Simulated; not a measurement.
VSe2:

```
Se V
1.0
     3.35500    0.00000    0.00000
    -1.67750    2.90552    0.00000
     0.00000    0.00000    6.13400
Se V
2 1
Direct
  0.66667 0.33333 0.75000
  0.33333 0.66667 0.25000
  0.00000 0.00000 0.00000
```

```yaml
Program: an electronic-structure code
Task: relaxation of cell and atoms
Functional: PBEsol
Dispersion: D4
Potentials_or_basis: built-in PAW
Cutoff: "420 eV (not typed: the program's choice for these potentials)"
k_mesh: 9 × 9 × 5
Occupations: fermi-dirac, width 0.05 eV
Spin: collinear spin, ferromagnetic start
Starting_moments: "[0.0, 0.0, 2.0] μB"
```

At the start: volume 19.93 Å³/atom.

**Question.** Where does the relaxation end?

**Answer.** It ends after 6 steps and the volume is 18.11 Å³/atom (-9.2 %); space group P-3m1 (No. 164, to 0.05 Å); moment 0.00 μB per cell.

Step by step:
```csv
step,energy change (eV),largest force (eV/Å),volume (Å³)
1,0.0000,0.1388,59.79
2,-0.0240,0.6455,52.31
3,-0.0758,0.0544,55.50
4,-0.0795,0.0088,54.63
5,-0.0799,0.0048,54.32
6,-0.0790,0.0046,54.32
```

Final structure:
```
CELL_PARAMETERS angstrom
3.25472 0.00000 0.00000
-1.62736 2.81867 0.00000
0.00000 0.00000 5.92105
ATOMIC_POSITIONS crystal
Se 0.66667 0.33333 0.73509
Se 0.33333 0.66667 0.26491
V 0.00000 0.00000 0.00000
```

Caveat: the plane-wave basis is chosen anew once the cell has moved, so the energies of steps on either side of that aren't comparable; the PAW data sets come from PBE, with cores solved anew for the run's functional, which leaves a small shift of forces and pressure; the starting moments weren't kept.

Timing: the PBEsol+D4 cell relaxation behind this (3 atoms in its input) took 32 s of wall time on 2 threads of Intel Xeon Platinum 8488C (Sapphire Rapids), with a peak memory of 0.53 GiB. The command was `dft run input.yaml --threads 2 --pin off --max-ram 5632MiB --backend cpu --events-out ev --progress --plain --runs-dir out`. The host was shared, so the time is rough. The program was a development build.
